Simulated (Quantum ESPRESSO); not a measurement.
Runs of Quantum ESPRESSO 7.5 on ReB2. It takes space group P6_3/mmc (No. 194, hexagonal). Conventional cell: a = 2.900 Å, b = 2.900 Å, c = 7.478 Å, α = 90.00°, β = 90.00°, γ = 120.00°. Around Re (site symmetry -6m2) lie 8 B at 2.23 to 2.26 Å. B (site symmetry 3m) is surrounded by 3 B at 1.82 Å. 

| task | level | potentials or basis | k mesh | cutoff (eV) | SCF threshold | form of the LDA correlation | symmetry | gap on the mesh (eV) | pressure (GPa) | V0 of scaled cells (Å³/atom) | B0 (GPa) | largest force (eV/Å) |
| --- | --- | --- | --- | --- | --- | --- | --- | --- | --- | --- | --- | --- |
| equation of state | PBEsol | GBRV 1.5 PBEsol | 11 × 11 × 4 | 612 | 1.2e-09 Ry | - | - | - | - | 8.99 | 360 | - |
| equation of state | LDA | GBRV 1.5 LDA | 11 × 11 × 4 | 612 | 1.2e-09 Ry | PZ81 | - | - | - | 8.86 | (a) | - |
| band structure | LDA | GBRV 1.5 LDA | 11 × 11 × 4 | 612 | 1.2e-09 Ry | PZ81 | - | none | (b) | - | - | 0.02 |
| band structure | r2SCAN | SG15 PBE 1.2 | 8 × 8 × 3 | 952 | 1e-08 Ry | - | off | none | -0.7 | - | - | 0.03 |
| band structure | PBEsol | GBRV 1.5 PBEsol | 11 × 11 × 4 | 612 | 1.2e-09 Ry | - | - | none | -3.4 | - | - | 0.04 |
| single point | PBEsol | GBRV 1.5 PBEsol | 11 × 11 × 4 | 612 | 1.2e-09 Ry | - | - | none | -3.4 | - | - | 0.04 |

Alike in all rows: no spin polarisation; cell as given; smearing fermi-dirac 0.05 eV.

**Question.** Fill in the values left out.

**Answer.** (a) 373; (b) -8.9.

Caveats: spin-orbit coupling is left out, which moves the levels of the heavy elements (some runs); the cell was scaled at fixed shape and fractional positions, which overstates the stiffness of a crystal with free parameters, most of all of layers and chains (some runs); the potentials were made for another functional, which shifts forces and pressure (some runs).

A k mesh can miss the band edges, and the runs leave out spin-orbit coupling on Re.

A gap of «none» marks a metal or a gap under the smearing width.

Wall time of the runs with 6 atoms in the input: PBEsol single point, 34 s; PBEsol band structure, 63 s; LDA band structure, 73 s; PBEsol equation of state, 3.4 min; LDA equation of state, 3.9 min; r2SCAN band structure, 7.1 min. They ran on 2 MPI ranks of Arm Neoverse V2. This isn't a like-for-like benchmark. The hosts were shared with other jobs, which can slow a run.
